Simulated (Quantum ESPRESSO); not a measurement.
The system is RuPbO3.

```
Pb Ru O
1.0
     4.00014    0.00000    0.00000
     0.00000    4.00014    0.00000
     0.00000    0.00000    4.00014
Pb Ru O
1 1 3
Direct
  0.50000 0.50000 0.50000
  0.00000 0.00000 0.00000
  0.50000 0.00000 0.00000
  0.00000 0.50000 0.00000
  0.00000 0.00000 0.50000
```

The cell comes from a database or a generator and needn't be the stable form of this composition.

- Program: Quantum ESPRESSO 7.5
- Task: single point
- Functional: PBE
- Potentials or basis: SSSP 1.3 efficiency PBE
- Cutoff: 816 eV
- Density cutoff: 5987 eV
- k mesh: 7 × 7 × 7
- Occupations: fermi-dirac, width 0.05 eV
- Spin: no spin polarisation

On this cell: pressure -2.4 GPa; largest force zero by symmetry; band gap on the k mesh none (metal or under the smearing width).

The same run follows on a disturbed copy (atoms moved at random, drawn with an rms of 0.05 Å):

```xyz
5
Lattice="4.0001 0.0000 0.0000 0.0000 4.0001 0.0000 0.0000 0.0000 4.0001" Properties=species:S:1:pos:R:3 pbc="T T T"
Pb    2.0099    1.9885    1.9919
Ru    0.0050    0.0384   -0.0246
O     1.9720    0.0025    0.0237
O     0.0292    1.9595   -0.0207
O     0.0246    0.0189    2.0009
```

Problem. What does the disturbed cell give?

Solution. The energy (extrapolated to zero smearing) moves by +9.6 meV/atom; pressure -1.7 GPa; largest force 0.940 eV/Å; band gap on the k mesh none (metal or under the smearing width).

Forces on the atoms (eV/Å):
```
Pb  -0.059  0.093 -0.076
Ru  -0.255 -0.863  0.273
O    0.481 -0.054 -0.015
O   -0.087  0.892  0.029
O   -0.081 -0.068 -0.211
```

Stress tensor (GPa, compression positive):
```
-1.92 -0.03 -0.05
-0.03 -1.09  0.00
-0.05  0.00 -1.95
```

Time and hardware: of two timed runs behind this (PBE single point; inputs of 5 atoms), the shorter needed 55 s of wall time and the longer 7 min, on one thread of Intel Xeon Platinum 8488C (Sapphire Rapids). Launch command: `OMP_NUM_THREADS=1 pw.x -in pw.in > pw.out`. The hosts were shared with other jobs, which can slow a run.
